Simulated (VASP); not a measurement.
Crystal: Sn2Ir.

```
Ir Sn
1.0
     0.00000    3.16900    3.16900
     3.16900    0.00000    3.16900
     3.16900    3.16900    0.00000
Ir Sn
1 2
Cartesian
  0.0000 0.0000 0.0000
  4.7535 4.7535 4.7535
  1.5845 1.5845 1.5845
```

Base run:

```yaml
Program: VASP 6.6.1
Functional: LDA
Potentials_or_basis: VASP PAW LDA potentials, release 64 (Ir_sv_GW, Sn_d_GW)
Cutoff: 550 eV
k_mesh: 7 × 7 × 7
Occupations: gaussian, width 0.02 eV
Spin: no spin polarisation
```

Its results: band gap on the k mesh none (metal or under the smearing width); pressure -3.0 GPa.

**Question.** The run is repeated on the same cell with these changes: potentials or basis from VASP PAW LDA potentials, release 64 (Ir_sv_GW, Sn_d_GW) to VASP PAW LDA potentials, release 54 (Ir, Sn_d); cutoff from 550 eV to 520 eV; further incar settings from ALGO = Fast; EDIFF = 1e-06; NBANDS = 30 to ALGO = Normal; EDIFF = 1e-06; NBANDS = 26; valence electrons from 45 to 37. What comes out?

**Answer.** Band gap on the k mesh none (metal or under the smearing width); pressure -2.5 GPa.

Not every run made on this cell is shown here.

Of two timed runs behind this (LDA single point; inputs of 3 atoms), the shorter took 34 s of wall time and the longer 2.8 min, on one MPI rank of Intel Xeon Platinum 8259CL (Skylake/Cascade Lake) or Intel Xeon Platinum 8375C (Ice Lake). Launch command: `mpirun -np 1 vasp_std > vasp.out`. The hosts were shared with other jobs.
